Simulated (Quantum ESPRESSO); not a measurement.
# AlPt (Pm-3m) in Quantum ESPRESSO: tuning mixing beta

Aim: find the choice of mixing beta that runs AlPt fastest, at PBE. This setting moves, with any that are tied to it; all else stays.

Everything below comes from runs of Quantum ESPRESSO 7.5. Logs are shortened: lines on timing, memory, paths and dates and some standing lists are left out, and cuts for length are marked.

## (1) Starting point

The structure is cubic, space group Pm-3m (No. 221). Conventional cell: a = 3.092 Å, b = 3.092 Å, c = 3.092 Å, α = 90.00°, β = 90.00°, γ = 90.00°. Around Pt (site symmetry m-3m) lie 8 Al at 2.68 Å. Around Al (site symmetry m-3m) lie 8 Pt at 2.68 Å.

Measurements of this composition are mostly on another form, of space group No. 198.

## (2) With mixing beta 0.05

Input file pw.in:

```
&CONTROL
  calculation = 'scf'
  prefix = 'pwscf'
  outdir = './tmp'
  pseudo_dir = './pseudo'
  tprnfor = .true.
  tstress = .true.
  disk_io = 'nowf'
/
&SYSTEM
  ibrav = 0
  nat = 2
  ntyp = 2
  ecutwfc = 84
  nbnd = 17
  occupations = 'smearing'
  smearing = 'fd'
  degauss = 0.00367493
/
&ELECTRONS
  conv_thr = 4d-10
  electron_maxstep = 80
  mixing_beta = 0.05
/
ATOMIC_SPECIES
Pt   195.0840 Pt.upf
Al    26.9815 Al.upf
CELL_PARAMETERS angstrom
   3.0915460000    0.0000000000    0.0000000000
   0.0000000000    3.0915460000    0.0000000000
   0.0000000000    0.0000000000    3.0915460000
ATOMIC_POSITIONS crystal
Pt     0.5000000000    0.5000000000    0.5000000000
Al     0.0000000000    0.0000000000    0.0000000000
K_POINTS automatic
9 9 9 0 0 0
```

Potentials or basis: unnamed-code NC SR PBE.

The run is started by

```bash
> OMP_NUM_THREADS=1 mpirun -n 8 pw.x -nk 8 -in pw.in > pw.out
```

pw.out:

```text
[... set-up lines left out ...]
     Self-consistent Calculation

     iteration #  1     ecut=    84.00 Ry     beta= 0.05
     Davidson diagonalization with overlap
     ethr =  1.00E-02,  avg # of iterations =  4.5

     Threshold (ethr) on eigenvalues was too large:
     Diagonalizing with lowered threshold

     Davidson diagonalization with overlap
     ethr =  6.32E-04,  avg # of iterations =  1.2

     total energy              =    -273.40995742 Ry
     estimated scf accuracy    <       0.13504937 Ry

     iteration #  2     ecut=    84.00 Ry     beta= 0.05
     Davidson diagonalization with overlap
     ethr =  6.43E-04,  avg # of iterations =  1.0

     total energy              =    -273.37369418 Ry
     estimated scf accuracy    <       0.09617226 Ry

     iteration #  3     ecut=    84.00 Ry     beta= 0.05
     Davidson diagonalization with overlap
     ethr =  4.58E-04,  avg # of iterations =  1.8

     total energy              =    -273.38656137 Ry
     estimated scf accuracy    <       0.00815497 Ry

     iteration #  4     ecut=    84.00 Ry     beta= 0.05
     Davidson diagonalization with overlap
     ethr =  3.88E-05,  avg # of iterations =  2.2

     total energy              =    -273.38551690 Ry
     estimated scf accuracy    <       0.00317236 Ry

     iteration #  5     ecut=    84.00 Ry     beta= 0.05
     Davidson diagonalization with overlap
     ethr =  1.51E-05,  avg # of iterations =  2.1
[... 92 lines left out ...]
     total energy              =    -273.38590563 Ry
     estimated scf accuracy    <          3.0E-09 Ry

     iteration # 19     ecut=    84.00 Ry     beta= 0.05
     Davidson diagonalization with overlap
     ethr =  1.01E-11,  avg # of iterations =  1.0

     total energy              =    -273.38590563 Ry
     estimated scf accuracy    <          1.2E-09 Ry

     iteration # 20     ecut=    84.00 Ry     beta= 0.05
     Davidson diagonalization with overlap
     ethr =  5.73E-12,  avg # of iterations =  1.0

     total energy              =    -273.38590563 Ry
     estimated scf accuracy    <          4.7E-10 Ry

     iteration # 21     ecut=    84.00 Ry     beta= 0.05
     Davidson diagonalization with overlap
     ethr =  2.25E-12,  avg # of iterations =  2.0

     End of self-consistent calculation

          k = 0.0000 0.0000 0.0000 (  2553 PWs)   bands (ev):

   -81.8439 -36.0101 -36.0101 -36.0101   5.4787  11.4450  11.4450  14.3996
    14.3996  14.3996  20.8883  20.8883  20.8883  26.0508  26.0508  26.6008
    34.7266

          k = 0.0000 0.0000 0.1111 (  2581 PWs)   bands (ev):

   -81.8437 -36.0191 -36.0094 -36.0094   5.7044  11.5072  11.5214  14.1870
    14.1870  14.4217  19.6826  21.2913  21.2913  25.6409  26.3643  27.9516
    33.6311

          k = 0.0000 0.0000 0.2222 (  2589 PWs)   bands (ev):

   -81.8431 -36.0419 -36.0076 -36.0076   6.3598  11.6121  11.6715  13.7198
    13.7198  14.4785  17.7936  22.3292  22.3292  24.7150  26.6388  30.9019
    31.5434

          k = 0.0000 0.0000 0.3333 (  2605 PWs)   bands (ev):

   -81.8423 -36.0676 -36.0056 -36.0056   7.3772  11.2879  11.8715  13.2724
    13.2724  14.5442  16.5299  23.7225  23.7225  23.7896  27.0439  29.4442
    29.4442

          k = 0.0000 0.0000 0.4444 (  2593 PWs)   bands (ev):

   -81.8419 -36.0844 -36.0043 -36.0043   8.5804  10.3352  12.0108  13.0136
    13.0136  14.5878  16.1379  23.2329  25.2123  25.2123  27.5975  27.6136
    27.6136
[... 159 lines left out ...]
   -81.8391 -36.0573 -36.0566 -36.0566   9.8132  11.4102  11.4102  13.8841
    14.0080  14.0080  19.5335  19.6708  19.6708  23.1266  24.9955  24.9955
    30.1699

          k = 0.3333 0.3333 0.4444 (  2584 PWs)   bands (ev):

   -81.8387 -36.0731 -36.0555 -36.0551  10.1242  11.1326  11.2162  14.0653
    14.0760  15.6397  17.6242  19.4800  20.9603  22.5755  23.3532  25.5685
    28.4153

          k = 0.3333 0.4444 0.4444 (  2576 PWs)   bands (ev):

   -81.8382 -36.0716 -36.0715 -36.0538  10.2440  10.9815  11.0276  14.1618
    15.3231  16.4210  18.0213  18.5579  19.4557  22.9724  23.7669  24.5466
    26.2539

          k = 0.4444 0.4444 0.4444 (  2554 PWs)   bands (ev):

   -81.8377 -36.0701 -36.0700 -36.0700  10.5217  10.7089  10.7089  15.3864
    15.3864  17.4260  17.9413  19.0590  19.0590  22.3584  23.2277  23.2277
    24.1973

     the Fermi energy is    16.9830 ev

!    total energy              =    -273.38590563 Ry
     estimated scf accuracy    <          1.7E-11 Ry
     smearing contrib. (-TS)   =      -0.00052391 Ry
     internal energy E=F+TS    =    -273.38538172 Ry

     The total energy is F=E-TS. E is the sum of the following terms:
     one-electron contribution =     -99.14663511 Ry
     hartree contribution      =      59.82142653 Ry
     xc contribution           =     -57.51135309 Ry
     ewald contribution        =    -176.54882005 Ry

     convergence has been achieved in  21 iterations

     Forces acting on atoms (cartesian axes, Ry/au):

     atom    1 type  1   force =     0.00000000    0.00000000    0.00000000
     atom    2 type  2   force =     0.00000000    0.00000000    0.00000000

     Total force =     0.000000     Total SCF correction =     0.000000

     Computing stress (Cartesian axis) and pressure

          total   stress  (Ry/bohr**3)                   (kbar)     P=       -0.89
  -0.00000604   0.00000000   0.00000000           -0.89        0.00        0.00
   0.00000000  -0.00000604   0.00000000            0.00       -0.89        0.00
   0.00000000   0.00000000  -0.00000604            0.00        0.00       -0.89

=------------------------------------------------------------------------------=
   JOB DONE.
=------------------------------------------------------------------------------=
```

Wall time 12 s (8 MPI ranks of Arm Neoverse N1, host not shared); peak memory 0.48 GiB.

Results:

```
Free energy            : -3719.6047 eV
Pressure               : -0.1 GPa
Band gap on the k mesh : none (metal or under the smearing width)
```

## (3) With mixing beta 0.1

Edit pw.in of step 2 so:

```diff
@@ -22,3 +22,3 @@
   electron_maxstep = 80
-  mixing_beta = 0.05
+  mixing_beta = 0.1
 /
```

Potentials or basis: unnamed-code NC SR PBE.

The run is started by

```bash
> OMP_NUM_THREADS=1 mpirun -n 8 pw.x -nk 8 -in pw.in > pw.out
```

Wall time 9.8 s (8 MPI ranks of Arm Neoverse N1, host not shared); peak memory 0.48 GiB.

It converged, with:

```
Free energy            : -3719.6047 eV
Pressure               : -0.1 GPa
Band gap on the k mesh : none (metal or under the smearing width)
```

## (4) With mixing beta 0.2

Edit pw.in of step 3 so:

```diff
@@ -22,3 +22,3 @@
   electron_maxstep = 80
-  mixing_beta = 0.1
+  mixing_beta = 0.2
 /
```

The run is started by

```bash
> OMP_NUM_THREADS=1 mpirun -n 8 pw.x -nk 8 -in pw.in > pw.out
```

It took 7.6 s on 8 MPI ranks of Arm Neoverse N1, host not shared; peak memory 0.48 GiB.

It converged, with:

- Free energy: -3719.6047 eV
- Pressure: -0.1 GPa
- Band gap on the k mesh: none (metal or under the smearing width)

## (5) With mixing beta 0.3

Edit pw.in of step 4 so:

```diff
@@ -22,3 +22,3 @@
   electron_maxstep = 80
-  mixing_beta = 0.2
+  mixing_beta = 0.3
 /
```

The run is started by

```bash
> OMP_NUM_THREADS=1 mpirun -n 8 pw.x -nk 8 -in pw.in > pw.out
```

It took 6.2 s on 8 MPI ranks of Arm Neoverse N1, host not shared; peak memory 0.48 GiB.

It converged, with:

```yaml
Free_energy: -3719.6047 eV
Pressure: -0.1 GPa
Band_gap_on_the_k_mesh: none (metal or under the smearing width)
```

## (6) With mixing beta 0.5

Edit pw.in of step 5 so:

```diff
@@ -22,3 +22,3 @@
   electron_maxstep = 80
-  mixing_beta = 0.3
+  mixing_beta = 0.5
 /
```

Potentials or basis: unnamed-code NC SR PBE.

The run is started by

```bash
> OMP_NUM_THREADS=1 mpirun -n 8 pw.x -nk 8 -in pw.in > pw.out
```

Wall time 6.3 s (8 MPI ranks of Arm Neoverse N1, host not shared); peak memory 0.48 GiB.

It converged, with:

```
Free energy            : -3719.6047 eV
Pressure               : -0.1 GPa
Band gap on the k mesh : none (metal or under the smearing width)
```

## (7) With mixing beta 0.7

Edit pw.in of step 6 so:

```diff
@@ -22,3 +22,3 @@
   electron_maxstep = 80
-  mixing_beta = 0.5
+  mixing_beta = 0.7
 /
```

The run is started by

```bash
> OMP_NUM_THREADS=1 mpirun -n 8 pw.x -nk 8 -in pw.in > pw.out
```

Run time: 6.3 s. Hardware: 8 MPI ranks of Arm Neoverse N1, host not shared; peak memory 0.48 GiB.

The run converged. Its results:

| Item | Value |
| --- | --- |
| Free energy | -3719.6047 eV |
| Pressure | -0.1 GPa |
| Band gap on the k mesh | none (metal or under the smearing width) |

## (8) With mixing beta 0.9

Edit pw.in of step 7 so:

```diff
@@ -22,3 +22,3 @@
   electron_maxstep = 80
-  mixing_beta = 0.7
+  mixing_beta = 0.9
 /
```

The run is started by

```bash
> OMP_NUM_THREADS=1 mpirun -n 8 pw.x -nk 8 -in pw.in > pw.out
```

Run time: 6 s. Hardware: 8 MPI ranks of Arm Neoverse N1, host not shared; peak memory 0.48 GiB.

It converged, with:

- Free energy: -3719.6047 eV
- Pressure: -0.1 GPa
- Band gap on the k mesh: none (metal or under the smearing width)

## (9) Result

```tsv
mixing beta	energy less the last converged row (meV/atom)	SCF cycles	wall time (s)
0.05	0.00	21	12
0.1	0.00	16	9.8
0.2	0.00	11	7.6
0.3	0.00	8	6.2
0.5	0.00	8	6.3
0.7	0.00	8	6.3
0.9	0.00	7	6
```

Fastest here: 0.9 (6 s), level within noise with 0.3, 0.5, 0.7; slowest of those that converged: 0.05 (12 s). These are single runs, one after another on one machine, so differences under about a fifth mean little.
